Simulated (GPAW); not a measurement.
Crystal: GaP.

```
CELL_PARAMETERS angstrom
3.84172 0.00000 0.00000
-1.92086 3.32703 0.00000
0.00000 0.00000 6.33293
ATOMIC_POSITIONS crystal
Ga 0.33333 0.66667 0.00005
Ga 0.66667 0.33333 0.50005
P 0.33333 0.66667 0.37395
P 0.66667 0.33333 0.87395
```

Measurements of this composition are mostly on another form, of space group No. 216.

| Property | Result |
| --- | --- |
| Program | GPAW 26.7.0 |
| Task | relaxation of cell and atoms |
| Functional | RPBE |
| Dispersion | D3(BJ) |
| Potentials or basis | the program's PAW data sets (release 1.2.1) made for this functional |
| Cutoff | 600 eV |
| Basis | pw |
| k mesh | 6 × 6 × 3 |
| Occupations | fermi-dirac, width 0.05 eV |
| Spin | no spin polarisation |

At the start: pressure -4.8 GPa; volume 20.24 Å³/atom.

Q: Where does the relaxation end?

A: Over 3 steps the energy falls by 16.8 meV/atom and the volume is 19.09 Å³/atom (-5.6 %); space group P6_3mc (No. 186, to 0.05 Å).

The path:
```csv
step,energy change (eV),largest force (eV/Å),pressure (GPa),volume (Å³)
1,0.0000,0.0012,-4.80,80.94
2,-0.0149,0.0005,-4.29,80.42
3,-0.0672,0.0093,0.34,76.38
```

Final structure:
```
Ga P
1.0
     3.77067    0.00000    0.00000
    -1.88534    3.26550    0.00000
     0.00000    0.00000    6.20313
Ga P
2 2
Cartesian
  0.0000 2.1770 0.0004
  1.8853 1.0885 3.1020
  0.0000 2.1770 2.3196
  1.8853 1.0885 5.4211
```

Caveat: the data sets keep Ga 3d, Li 1s and Be 1s frozen, and some such compounds lay over 1.5 % in volume off other programs; the real-space grid changes only in steps as the cell moves; an odd mesh through Γ misses points on the zone boundary, where band edges often lie.

Time and hardware: the RPBE+D3(BJ) cell relaxation behind this (4 atoms in its input) took 39 s of wall time on one thread of Arm Neoverse V2. The host was shared, so the time is rough.
